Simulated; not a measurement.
# Na$_{2}$H$_{4}$Pt: relaxation

The input file (plane waves):

```yaml
crystal:
  lattice:
    - [-2.655011, 2.655011, 3.425821]
    - [2.655011, -2.655011, 3.425821]
    - [2.655011, 2.655011, -3.425821]
  atoms:
    - { symbol: H, position: [0.214, 0.214, 0.428] }
    - { symbol: H, position: [0.214, 0.786, 0.0] }
    - { symbol: H, position: [0.786, 0.786, 0.572] }
    - { symbol: H, position: [0.786, 0.214, 0.0] }
    - { symbol: Pt, position: [0.0, 0.0, 0.0] }
    - { symbol: Na, position: [0.75, 0.25, 0.5] }
    - { symbol: Na, position: [0.25, 0.75, 0.5] }
  symmetry: { tolerance: 0.0003 }
kpoints:
  mp_grid: { grid: [5, 5, 5], shift: [0, 0, 0] }
magnetization:
  spin_polarized: false
scf:
  occupations: { method: methfessel_paxton, width: 0.0129 }
  mixing: { preconditioner: kerker }
hamiltonian:
  pseudopotentials: { kind: paw }
  xc: pbe
basis:
  ecutwfc: 420
  ecutrho_ratio: 8
output:
  forces: true
  stress: true
  eigenvalues: true
relax:
  max_steps: 40
  cell: {}
```

Launch command:

```bash
dft run input.yaml --threads 1 --pin off --max-ram 2560MiB --backend cpu --events-out ev --progress --plain --runs-dir out
```

Origin of the cell: a database entry, scaled a little.

Output (shortened):

```
Pseudopotentials: kind: paw
Pseudopotential: H, paw, valence charge 1, recommended cutoff 420 eV (normal), H.paw
Pseudopotential: Pt, paw, valence charge 18, recommended cutoff 420 eV (normal), Pt.paw
Pseudopotential: Na, paw, valence charge 9, recommended cutoff 420 eV (normal), Na.paw
Functional definition: PBE
  exchange = pbe_x(kappa = kappa, mu = beta*pi^2/3)
  correlation = pbe_c(beta = beta)
Crystal: 7 atoms, lattice volume = 96.596 Å³
Basis set: ecut = 420 eV, 1915 PW (Γ), exchange–correlation on 100×100×100 points (8 copies of the dense FFT grid, shifted against one another)
Bands: 27, of which v1, the nominal top of the filled ones, is band 20 counted from 1 (19 counted from 0)
Symmetry: 16 space group operations
Space group: I4/mmm (ITA 139), of the structure as read, at distance tolerance 1.4e-3 Å
[… 7 lines left out …]
Initial density: superposition of atomic densities (neutral atoms: chi_scale 0, normalization atom), corrected by the library's trained network
Functional: x = pbe(κ = 0.804, μ = 0.219515), c = pbe(β = 0.066725)
SCF iter   1: F=—  HF=-15561.850488 eV  Δρ=8.05e-4  dr2=3.55e-4
SCF iter   2: F=—  HF=-15561.852254 eV  S|Δr|=    0.00e0  Δρ=4.17e-4  dr2=5.66e-5  defer=43
SCF iter   3: F=—  HF=-15561.852493 eV  S|Δr|=    0.00e0  Δρ=1.44e-4  dr2=1.22e-5  defer=43
SCF iter   4: F=—  HF=-15561.852539 eV  S|Δr|=    0.00e0  Δρ=3.33e-5  dr2=1.33e-6  defer=43
SCF iter   5: F=—  HF=-15561.852540 eV  S|Δr|=    0.00e0  Δρ=1.05e-5  dr2=1.66e-7  defer=43
SCF iter   6: F=-15561.852540 eV  HF=-15561.852540 eV  S|Δr|=    0.00e0  Δρ=3.71e-6  dr2=2.32e-8
relax step   1: F+E_penalty+E_count = -15561.852540 eV  Δ(F+E_penalty+E_count) = +0.000e0 eV  max|allowed force component| = 6.054e-1 eV/Å  Δτ_max = 0.0000 Å  P = +2.232 GPa  Ω = 96.596 Å³  ( […]
relax step   2: F+E_penalty+E_count = -15561.939303 eV  Δ(F+E_penalty+E_count) = -8.676e-2 eV  max|allowed force component| = 1.023e-1 eV/Å  Δτ_max = 0.0717 Å  P = -0.421 GPa  Ω = 93.435 Å³ […]
relax step   3: F+E_penalty+E_count = -15561.941985 eV  Δ(F+E_penalty+E_count) = -2.682e-3 eV  max|allowed force component| = 1.357e-2 eV/Å  Δτ_max = 0.0112 Å  P = -0.059 GPa  Ω = 93.771 Å³ […]
relax step   4: F+E_penalty+E_count = -15561.942023 eV  Δ(F+E_penalty+E_count) = -3.808e-5 eV  max|allowed force component| = 5.105e-4 eV/Å  Δτ_max = 0.0022 Å  P = +0.001 GPa  Ω = 93.811 Å³ […]
relax step   5: F+E_penalty+E_count = -15561.940382 eV  Δ(F+E_penalty+E_count) = +1.641e-3 eV  max|allowed force component| = 7.430e-4 eV/Å  Δτ_max = 0.0000 Å  P = -0.010 GPa  Ω = 93.811 Å³  stress off target by 2.05e-2 GPa […]
SCF 5 converged in 6 iterations: F = -15561.940382 eV  dr2 = 1.20e-11
basis re-selected at this cell: Δ(F+E_penalty+E_count) = +1.641e-3 eV, ΔP = -0.011 GPa vs the last step (what re-selecting the basis moved, of the pressure what is left beyond the Pulay corre […]
SCF converged after 6 iterations
Stability not checked: this state was not tested for a lower state beside it, because cold or Methfessel-Paxton smearing, or corrected tetrahedra, fill the levels in a way that the test cannot read (fill_not_monotonic; […]
Free energy (F): -15561.940382 eV
Harris-Foulkes:  -15561.940382 eV  (|F-HF|=3.64e-12)
Internal energy: -15561.940382 eV  (E = F + TS)
E sigma→0 (E₀):  -15561.940382 eV
Fermi energy:    3.987754 eV
--- Per-component energies (eV) ---
  E_band       = -877.283238
  E_kinetic    = 935.194980
  E_local      = -5718.190917  (includes V_loc(G=0)·N_el)
  E_nonlocal   = 433.325292
  E_hartree    = 2147.206680
  E_xc         = -377.264097
  E_vxc        = -451.346179  (∫ρ·V_xc dr)
  E_paw        = -9981.929288  (= ΣΔE_a)
  E_vpaw       = -370.679824  (= ΣTr[D̂ρ^β])
  E_aug_tail   = 0.000038  (compensation charges beyond the density's cutoff)
  E_ewald      = -3000.283070
  E_smearing   = -0.000000  (= −TS)
  Σ components = -15561.940382   (vs F -15561.940382, Δ=0.00e0)
--- Forces (eV/Å), atoms counted from 1 ---
  atom   1  H      0.000743     0.000743     0.000000
  atom   2  H     -0.000743     0.000743     0.000000
  atom   3  H     -0.000743    -0.000743     0.000000
  atom   4  H      0.000743    -0.000743     0.000000
  atom   5  Pt    -0.000000     0.000000     0.000000
  atom   6  Na    -0.000000     0.000000     0.000000
  atom   7  Na     0.000000    -0.000000     0.000000
  max |Σ_I F_I| component: 1.08e-19 eV/Å
--- Stress (GPa, compression-positive) ---
       -0.004396      -0.000000       0.000000
       -0.000000      -0.004396       0.000000
       -0.000000       0.000000      -0.020480
  P = ⅓ Tr σ = -0.0098 GPa (-0.098 kbar)
--- Relaxed structure (4 steps of the walk, 4 accepted, 1 SCFs on fresh bases) ---
  F+E_penalty+E_count = -15561.940382 eV   max|allowed force component| = 7.430e-4 eV/Å   (the final SCF, on the basis selected at the relaxed cell)
  cell:  # Å, volume = 93.8113 Å³
    - [-2.639277, 2.639277, 3.366860]
    - [2.639277, -2.639277, 3.366860]
    - [2.639277, 2.639277, -3.366860]
  atoms:
    - { symbol: H, position: [0.221756, 0.221756, 0.443512] }
    - { symbol: H, position: [0.221756, 0.778244, 0.0] }
    - { symbol: H, position: [0.778244, 0.778244, 0.556488] }
    - { symbol: H, position: [0.778244, 0.221756, 0.0] }
    - { symbol: Pt, position: [-5.600e-19, -3.675e-19, -9.275e-19] }
    - { symbol: Na, position: [0.750000, 0.250000, 0.500000] }
    - { symbol: Na, position: [0.250000, 0.750000, 0.500000] }
```

Caveats: no spin-orbit coupling, though heavy elements are present; the relaxation held the start's symmetry, so the end may be a saddle point.

It ran for 16 s on 1 thread of Arm Neoverse V1, on a shared host, peak memory 0.44 GiB, from the program's own first density.
